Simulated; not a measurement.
MnO2: the effect of functional

MnO2:

```
Mn O
1.0
     2.79826    0.00000    0.00000
    -1.39913    2.42337    0.00000
     0.00000    0.00000    4.50744
Mn O
1 2
Direct
  0.00000 0.00000 0.50000
  0.33333 0.66667 0.70629
  0.66667 0.33333 0.29371
```

Measurements of this composition are mostly on another form, of space group No. 136.

The cell isn't the ideal one: volume scaled by 0.94.

Alike in all runs:

| Quantity | Value |
| --- | --- |
| Program | unnamed code |
| Task | single point |
| Potentials or basis | all-electron LAPW, scalar-relativistic |
| Cutoff | 436 eV (chosen from the basis error) |
| Basis error allowed | 0.002 eV/atom |
| k mesh | 11 × 11 × 6 |
| Occupations | fermi-dirac, width 0.05 eV |
| Spin | collinear spin, ferromagnetic start |
| Starting moments | [4.0, 0.0, 0.0] μB |

Problem. One run gave: gap on the mesh 1.73 eV; pressure 13.7 GPa; largest force 0.91 eV/Å. Which functional did it use?
A. PBEsol
B. r2SCAN
C. LDA

Solution. B.

```csv
functional,gap on the mesh (eV),pressure (GPa),largest force (eV/Å)
LDA,0.21,4.7,0.42
PBEsol,0.51,11.9,0.81
r2SCAN,1.73,13.7,0.91
```

Caveats: an odd mesh through Γ misses points on the zone boundary, where band edges often lie; a cell with one magnetic atom can't hold antiferromagnetic order, which such compounds often take.

Runs at the PBE level aren't shown here.

Wall times with 3 atoms in the input: PBEsol single point, 44 s; LDA single point, 49 s; r2SCAN single point, 70 s. They ran on 4 threads of Intel Xeon at 2.5 GHz (Skylake/Cascade Lake). Launch command: `dft run input.yaml --threads 4 --pin off --max-ram 12288MiB --backend cpu --events-out ev --progress --plain --runs-dir out`. This isn't a like-for-like benchmark. The hosts were shared with other jobs. The program was a development build.
